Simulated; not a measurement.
A 3-atom cell of YHSe (P-6m2) from a materials database, relaxed with r2SCAN: space group P-6m2 (No. 187), hexagonal; conventional cell a = 3.839 Å, c = 3.919 Å, 16.67 Å³ an atom. Y is surrounded by 3 H at 2.22 Å and 6 Se at 2.96 Å; H is surrounded by 3 Y at 2.22 Å and 6 Se at 2.96 Å; Se is surrounded by 6 Y at 2.96 Å and 6 H at 2.96 Å. One-shot G0W0@r2SCAN on a 6×6×4 mesh (contour deformation, no spin-orbit coupling), from an r2SCAN gap of 2.069 eV over the mesh points (the G0W0 gap is indirect on the mesh); the number N of bands summed and the screening cutoff rise together. Spin-unpolarised throughout; all numbers are computed.

```tsv
N	cutoff (eV)	1000/N	G0W0 gap (eV)
95	80	10.526	2.541
202	140	4.950	2.656
```

Problem. Lay a straight line in 1000/N through these rows.

Solution. The slope is -0.0206 eV per unit of 1000/N and the intercept 2.758 eV.

Problem. Predict the gap at N = 359 (210 eV).

Solution. 2.758 + (-0.0206) × 2.786 = 2.701 eV; the run gives 2.696 eV, -0.005 eV from the line.

Problem. With that run's result added, what limit do the last two rows suggest?

Solution. Their slope is (2.696 − 2.656)/(2.786 − 4.950) = -0.0185, which meets 1/N = 0 at 2.75 eV, against 2.758 eV from the first line. The slope flattens, so the first line overshoots; the k mesh isn't extrapolated.

The runs are scalar-relativistic, without spin-orbit coupling.

Timing: 3 timed runs behind this (inputs of 3 atoms) took 45 s to 12 min of wall time each, on 2 threads of Arm Neoverse V1. Launch command: `dft run input.yaml --threads 2 --pin off --max-ram 3686MiB --backend cpu --events-out ev --progress --plain --runs-dir out`. The hosts were shared, and the program was a development build.
